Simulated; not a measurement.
Input deck for the program, then the block of the output on the nuclei.

The cell is a computed structure from the Materials Project (it need not be an observed phase), taken as it stands.

```yaml
crystal:
  lattice:
    - [6.2116426687, 0.0, 0.0]
    - [-3.1058213343, 5.3794403503, 0.0]
    - [0.0, 0.0, 13.5204474]
  atoms:
    - { symbol: In, position: [0.0, 0.0, 0.25] }
    - { symbol: In, position: [0.0, 0.0, 0.75] }
    - { symbol: Ag, position: [0.6666666667, 0.3333333333, 0.25] }
    - { symbol: Ag, position: [0.3333333333, 0.6666666667, 0.75] }
    - { symbol: P, position: [0.6666666667, 0.3333333333, 0.66727423] }
    - { symbol: P, position: [0.6666666667, 0.3333333333, 0.83272577] }
    - { symbol: P, position: [0.3333333333, 0.6666666667, 0.33272577] }
    - { symbol: P, position: [0.3333333333, 0.6666666667, 0.16727423] }
    - { symbol: S, position: [0.97109622, 0.31659307, 0.87476121] }
    - { symbol: S, position: [0.34549685, 0.31659307, 0.62523879] }
    - { symbol: S, position: [0.97109622, 0.65450315, 0.62523879] }
    - { symbol: S, position: [0.68340693, 0.02890378, 0.62523879] }
    - { symbol: S, position: [0.31659307, 0.34549685, 0.12523879] }
    - { symbol: S, position: [0.65450315, 0.97109622, 0.12523879] }
    - { symbol: S, position: [0.02890378, 0.68340693, 0.12523879] }
    - { symbol: S, position: [0.65450315, 0.68340693, 0.37476121] }
    - { symbol: S, position: [0.02890378, 0.34549685, 0.37476121] }
    - { symbol: S, position: [0.31659307, 0.97109622, 0.37476121] }
    - { symbol: S, position: [0.68340693, 0.65450315, 0.87476121] }
    - { symbol: S, position: [0.34549685, 0.02890378, 0.87476121] }
kpoints:
  mp_grid: { grid: [5, 5, 2] }
scf:
  occupations: { method: fermi_dirac, width: 0.02 }
hamiltonian:
  xc: pbe
  pseudopotentials: { kind: paw }
output:
  forces: true
  stress: true
  populations: true
  efg:
    quadrupole_moments_barn: { In: 0.772, S: -0.0694 }
    contact_densities: true
```

```sh
dft run input.yaml --threads 1 --pin off --max-ram 2560MiB --backend cpu --events-out ev --progress --plain --runs-dir out
```

Of the output, the block on the nuclei alone is shown; the set-up, the SCF iterations, energies, forces and stress are cut. One atom of each set with nearly equal values is shown.

```
--- PAW observables at the nuclei: V_zz in 10²¹ V/m², potentials from the cell's mean, atoms counted from 1 ---
  atom   1  In V_zz =    -2.593668   η = 0.0000   by run symmetry: allowed   C_q = -48.4157 MHz
            electrostatic potential = -7934.061583 V   contact ρ = 1132974.365125 e/Å³
  atom   3  Ag V_zz =    -2.291513   η = 0.0000   by run symmetry: allowed
            electrostatic potential = -7473.031793 V   contact ρ = 948363.576818 e/Å³
  atom   5  P  V_zz =    -0.843200   η = 0.0000   by run symmetry: allowed
            electrostatic potential = -1490.204526 V   contact ρ = 16017.198454 e/Å³
  atom   9  S  V_zz =   +16.575698   η = 0.4522   by run symmetry: allowed   C_q = -27.8154 MHz
            electrostatic potential = -1632.051529 V   contact ρ = 19771.241566 e/Å³
```

The run took 35 s of wall time (35 s of CPU time) and 0.91 GiB at its peak, on 1 thread of Arm Neoverse V2 (aarch64; 8 cores open to the job, memory cap 2.5 GiB, no GPU), a shared host with a load of 0.4 a core.

The largest force is 0.4 eV/Å, so the atoms aren't at the calculated equilibrium and relaxing them would move these values. Without spin–orbit coupling (the program notes it for Ag and In) the gradients can shift by some per cent, and by up to a factor of two, as the program warns.
